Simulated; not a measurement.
A first try at relaxations under a series of pressures of LuC2, space group I4/mmm, using the Python package of the program (0.2.0).

Run as a notebook:

**Cell 1**
```python
import dft as az
import numpy as np
```

**Cell 2**
```python
def edges_and_angles(cell):
    cell = np.asarray(cell)
    a, b, c = np.linalg.norm(cell, axis=1)
    cosines = cell[1] @ cell[2] / (b * c), cell[0] @ cell[2] / (a * c), cell[0] @ cell[1] / (a * b)
    return (a, b, c, *np.degrees(np.arccos(cosines)))
```

**Cell 3**
```python
lattice = az.Lattice.of(
    [-1.78296, 1.78296, 3.02895],
    [1.78296, -1.78296, 3.02895],
    [1.78296, 1.78296, -3.02895],
)
sites = [
    ("Lu", [0.0, 0.0, 0.0]),
    ("C", [0.60794, 0.60794, 0.0]),
    ("C", [0.39206, 0.39206, 0.0]),
]
cell = az.Crystal(lattice=lattice)
for symbol, position in sites:
    cell = cell.atom(symbol, position)
```

**Cell 4**
```python
calculation = cell.calculation()
calculation = calculation.basis(470)
calculation = calculation.kpoints(mesh=(12, 12, 12))
calculation = calculation.functional(az.Functional.LDA)
calculation = calculation.occupations(az.OccupationsMethod.COLD, width=0.1)
```

**Cell 5**
```python
rows = []
for pressure in [-2, 0, 2, 5, 10]:
    outcome = calculation.relax(cell=True, pressure=pressure, force_tolerance=0.01, max_steps=30, fix_cell=["z"]).run(threads=1, pin="off")
    cell = outcome.lattice.cell_ang
    n_atoms = len(outcome.lattice.sites)
    volume = abs(np.linalg.det(cell)) / n_atoms
    enthalpy = outcome.report["free_energy_ev"] / n_atoms + pressure * volume / 160.21766
    rows.append((pressure, volume, enthalpy, *edges_and_angles(cell)))
    print(f"{pressure} GPa done: {volume:.4f} A^3/atom")
```
Output:
```text
Traceback (most recent call last):
  File "<cell 5>", line 3, in <module>
    outcome = calculation.relax(cell=True, pressure=pressure, force_tolerance=0.01, max_steps=30, fix_cell=["z"]).run(threads=1, pin="off")
              ~~~~~~~~~~~~~~~~~^^^^^^^^^^^^^^^^^^^^^^^^^^^^^^^^^^^^^^^^^^^^^^^^^^^^^^^^^^^^^^^^^^^^^^^^^^^^^^^^^^
  ...
dft.errors.InputError: .relax(fix_cell[0]='z'): not one of a, b, c, alpha, beta, gamma, b/a, c/a, c/b, volume, angles, shape  [relax.cell.fix[]]
```

Find the fault and give the corrected session.

The fault: unknown cell word. Mended:

```diff
--- before
+++ after
@@
 for pressure in [-2, 0, 2, 5, 10]:
-    outcome = calculation.relax(cell=True, pressure=pressure, force_tolerance=0.01, max_steps=30, fix_cell=["z"]).run(threads=1, pin="off")
+    outcome = calculation.relax(cell=True, pressure=pressure, force_tolerance=0.01, max_steps=30).run(threads=1, pin="off")
     cell = outcome.lattice.cell_ang
```

The cells in order, each with its output:

(earlier cells as before)

**Cell 5**
```python
rows = []
for pressure in [-2, 0, 2, 5, 10]:
    outcome = calculation.relax(cell=True, pressure=pressure, force_tolerance=0.01, max_steps=30).run(threads=1, pin="off")
    cell = outcome.lattice.cell_ang
    n_atoms = len(outcome.lattice.sites)
    volume = abs(np.linalg.det(cell)) / n_atoms
    enthalpy = outcome.report["free_energy_ev"] / n_atoms + pressure * volume / 160.21766
    rows.append((pressure, volume, enthalpy, *edges_and_angles(cell)))
    print(f"{pressure} GPa done: {volume:.4f} A^3/atom")
```
Output:
```text
-2 GPa done: 12.1217 A^3/atom
0 GPa done: 11.9417 A^3/atom
2 GPa done: 11.7710 A^3/atom
5 GPa done: 11.5418 A^3/atom
10 GPa done: 11.2084 A^3/atom
```

**Cell 6**
```python
print(" P (GPa)  V (A^3/atom)  H (eV/atom)     a       b       c")
for row in rows:
    print("{:8.1f} {:12.4f} {:14.5f} {:7.4f} {:7.4f} {:7.4f}".format(*row[:6]))
p, v = np.array([row[0] for row in rows], float), np.array([row[1] for row in rows])
print("mean bulk modulus between rows (GPa):", np.round(-np.diff(p) / np.diff(np.log(v)), 1))
```
Output:
```text
 P (GPa)  V (A^3/atom)  H (eV/atom)     a       b       c
    -2.0      12.1217    -4993.32177  3.8722  3.8722  3.8722
     0.0      11.9417    -4993.17164  3.8560  3.8560  3.8560
     2.0      11.7710    -4993.02367  3.8404  3.8404  3.8404
     5.0      11.5418    -4992.80545  3.8191  3.8191  3.8191
    10.0      11.2084    -4992.45063  3.7871  3.7871  3.7871
mean bulk modulus between rows (GPa): [133.7 138.9 152.6 170.6]
```

Caveats:
- Absolute energies stand on the zero of these potentials, so only differences at equal settings mean something.
- At a fixed pressure a relaxation lowers the enthalpy F + PV, while F alone can rise.
- The structure comes from a database of computed cells and needn't be a stable or known phase.
- Symmetry holds the cell in this phase, whether or not it is the stable one at each pressure.
- Run time: 4.7 min on 1 thread of Arm Neoverse V1 (shared host), peak memory 0.52 GiB.
